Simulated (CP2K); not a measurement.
The system is AgAu.

```xyz
2
Lattice="2.9352 0.0000 0.0000 -1.4676 2.5419 0.0000 0.0000 0.0000 4.6969" Properties=species:S:1:pos:R:3 pbc="T T T"
Au    1.4676    0.8473    0.0000
Ag    0.0000    0.0000    2.3485
```

The cell comes from a database or a generator and needn't be the stable form of this composition.

Program: CP2K 2026.2. Alike in all runs: task band structure; no spin polarisation; cell as given; k mesh 10 × 10 × 6.

Q: Order these runs on this cell by their pressure, lowest first.
A. level r2SCAN; potentials or basis POTENTIAL_UZH Au GTH-SCAN-q11, Ag GTH-SCAN-q11; TZVP-MOLOPT-SCAN-GTH basis; smearing fermi-dirac 0.05 eV; EPS_DEFAULT 1.0E-9; NGRIDS 5; points a segment of the path (NPOINTS) 8; CUTOFF of the grids 675 Ry
B. level LDA; potentials or basis GTH_POTENTIALS Au GTH-PADE-q11, Ag GTH-PADE-q11; TZVP-MOLOPT-PBE-GTH basis; smearing fermi-dirac 0.05 eV; EPS_DEFAULT 1.0E-10; NGRIDS 4; points a segment of the path (NPOINTS) 10; CUTOFF of the grids 500 Ry
C. level PBEsol; potentials or basis POTENTIAL_UZH Au GTH-PBE-q11, Ag GTH-PBE-q11; TZVP-MOLOPT-PBE-GTH basis; smearing fermi-dirac 0.01 eV; EPS_DEFAULT 1.0E-9; NGRIDS 4; points a segment of the path (NPOINTS) 6; CUTOFF of the grids 500 Ry

A: B (-7.3 GPa), C (-2.0 GPa), A (0.9 GPa).

Caveats: the basis of atomic orbitals isn't converged, which shifts pressures, moduli and gaps; the potentials were made for another functional, which shifts forces and pressure (some runs).

Runs at the PBE level aren't shown here.

Wall-clock times with 2 atoms in the input: PBEsol band structure, 1.8 min; LDA band structure, 2.1 min; r2SCAN band structure, 3.2 min. They ran on one thread of Arm Neoverse V2. Launch command: `OMP_NUM_THREADS=1 cp2k.psmp -i agau_bands.inp -o agau_bands.out`. Each time covers all that its run computed. The hosts were shared, so the times are rough.
